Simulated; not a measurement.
# BN (R3m), frozen normal mode

Level of theory: DFT PBEsol, scalar-relativistic, plane waves, PAW. The runs took a 420 eV cutoff, a Γ-centred 12×12×12 mesh and Gaussian smearing (0.05 eV). No spin polarisation. Energies are free energies at this smearing, counted from the undisturbed cell; pressure is positive in compression.

The starting cell (as given, not relaxed at this level; it stands at 0.7 GPa; this form isn't the usual structure):

```
B N
1.0
     1.25112    0.72234    3.37293
    -1.25112    0.72234    3.37293
     0.00000   -1.44467    3.37293
B N
1 1
Direct
  0.99967 0.99967 0.99967
  0.33276 0.33276 0.33276
```

The cell holds layers and no dispersion correction was added, so their binding is poorly described.

A zone-centre mode of this cell is frozen in: each atom moves by x times its row below, so x is the largest displacement.
```
atom ux uy uz
  B1  0.000  0.000   1.000
  N2  0.000  0.000  -0.772
```

Question: Over the sampled range (-0.1200 to 0.1200), is the undisturbed cell the lowest point?

Answer: Yes, every other sampled point lies higher. The harmonic wavenumber of this mode is 749 cm⁻¹ (no LO–TO term).

Question: Does the gap on the k-mesh survive along the scan?

Answer: It is 4.19 eV at the start and stays between 3.70 and 4.30 eV.

The scan:

| x (Å) | ΔE (meV/cell) |
| --- | --- |
| -0.1200 | 287.4 |
| -0.0900 | 161.0 |
| -0.0600 | 71.2 |
| -0.0300 | 17.7 |
| 0.0000 | 0.0 |
| 0.0300 | 18.0 |
| 0.0600 | 71.5 |
| 0.0900 | 160.9 |
| 0.1050 | 219.0 |
| 0.1200 | 286.2 |

Run times: 10 of the runs behind this (PBEsol single point; inputs of 2 atoms) needed 0.66 to 1 s of wall time each (median 0.67 s), on 2 threads of AMD EPYC 9R45 (Zen 5). Launch command: `dft run input.yaml --threads 2 --pin off --max-ram 5120MiB --backend cpu --events-out ev --progress --plain --runs-dir out`. The hosts were shared, and the program was a development build.
